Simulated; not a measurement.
# GeSe2: the cost of one run

Method: DFT PBE, scalar-relativistic, plane waves, PAW.

### 1 The starting structure

It takes space group I-42d (No. 122, tetragonal). The conventional cell has a = 5.937 Å, b = 5.937 Å, c = 9.571 Å, α = 90.00°, β = 90.00°, γ = 90.00°. Ge (site symmetry -4) is surrounded by 4 Se at 2.37 Å. Se (site symmetry 2) is surrounded by 2 Ge at 2.37 Å.

Structure file:

```cif
data_structure
_symmetry_space_group_name_H-M 'P 1'
_symmetry_Int_Tables_number 1
_cell_length_a 6.3659
_cell_length_b 8.3957
_cell_length_c 10.5362
_cell_angle_alpha 113.479
_cell_angle_beta 100.603
_cell_angle_gamma 90.000
_cell_volume 505.99
loop_
_atom_site_label
_atom_site_type_symbol
_atom_site_fract_x
_atom_site_fract_y
_atom_site_fract_z
_atom_site_occupancy
Ge1 Ge 0.16667 0.91667 0.33333 1
Ge2 Ge 0.50000 0.25000 0.00000 1
Ge3 Ge 0.83333 0.58333 0.66667 1
Ge4 Ge 0.33333 0.33333 0.66667 1
Ge5 Ge 0.66667 0.66667 0.33333 1
Ge6 Ge 0.00000 0.00000 0.00000 1
Se1 Se 0.00401 0.11697 0.24599 1
Se2 Se 0.33735 0.45030 0.91265 1
Se3 Se 0.67068 0.78364 0.57932 1
Se4 Se 0.50401 0.37901 0.24599 1
Se5 Se 0.83735 0.71235 0.91265 1
Se6 Se 0.17068 0.04568 0.57932 1
Se7 Se 0.49599 0.87099 0.25401 1
Se8 Se 0.82932 0.20432 0.92068 1
Se9 Se 0.16265 0.53765 0.58735 1
Se10 Se 0.66265 0.29970 0.58735 1
Se11 Se 0.99599 0.63303 0.25401 1
Se12 Se 0.32932 0.96636 0.92068 1
```

It goes back to an entry of the Materials Project, which need not be the stable form.

No relaxation comes first: the listed cell is the starting point.

### 2 Reference: the perfect supercell

Contents of input.yaml:

```yaml
crystal:
  lattice:
    - [2.9683150457, 2.9683150457, -4.7856540259]
    - [5.9366300914, -5.9366300914, 0.0]
    - [-8.9049451371, -2.9683150457, -4.7856540259]
  atoms:
    - { symbol: Ge, position: [0.1666666667, 0.9166666667, 0.3333333333] }
    - { symbol: Ge, position: [0.5, 0.25, 0.0] }
    - { symbol: Ge, position: [0.8333333333, 0.5833333333, 0.6666666667] }
    - { symbol: Ge, position: [0.3333333333, 0.3333333333, 0.6666666667] }
    - { symbol: Ge, position: [0.6666666667, 0.6666666667, 0.3333333333] }
    - { symbol: Ge, position: [0.0, 0.0, 0.0] }
    - { symbol: Se, position: [0.0040144067, 0.1169711867, 0.2459855933] }
    - { symbol: Se, position: [0.33734774, 0.45030452, 0.91265226] }
    - { symbol: Se, position: [0.6706810733, 0.7836378533, 0.5793189267] }
    - { symbol: Se, position: [0.5040144067, 0.3790144067, 0.2459855933] }
    - { symbol: Se, position: [0.83734774, 0.71234774, 0.91265226] }
    - { symbol: Se, position: [0.1706810733, 0.0456810733, 0.5793189267] }
    - { symbol: Se, position: [0.4959855933, 0.8709855933, 0.2540144067] }
    - { symbol: Se, position: [0.8293189267, 0.2043189267, 0.9206810733] }
    - { symbol: Se, position: [0.16265226, 0.53765226, 0.58734774] }
    - { symbol: Se, position: [0.66265226, 0.29969548, 0.58734774] }
    - { symbol: Se, position: [0.9959855933, 0.6330288133, 0.2540144067] }
    - { symbol: Se, position: [0.3293189267, 0.9663621467, 0.9206810733] }
  symmetry: { detect: false }
basis:
  ecutwfc: 420
kpoints:
  mp_grid: { grid: [2, 2, 2], shift: [0.5, 0.5, 0.5] }
hamiltonian:
  xc: pbe
scf:
  occupations: { method: gaussian, width: 0.1 }
output:
  forces: true
  stress: true
  eigenvalues: true
```

The run is started by

```
$ dft run input.yaml --threads 4 --pin off --max-ram 5120MiB --backend cpu --events-out ev --progress --plain --runs-dir out
```

**Question.** How long does this run take on 4 threads of an x86-64 CPU, shared host, and how much memory does it need?

About 4.4 s, with a peak of 1.8 GiB.
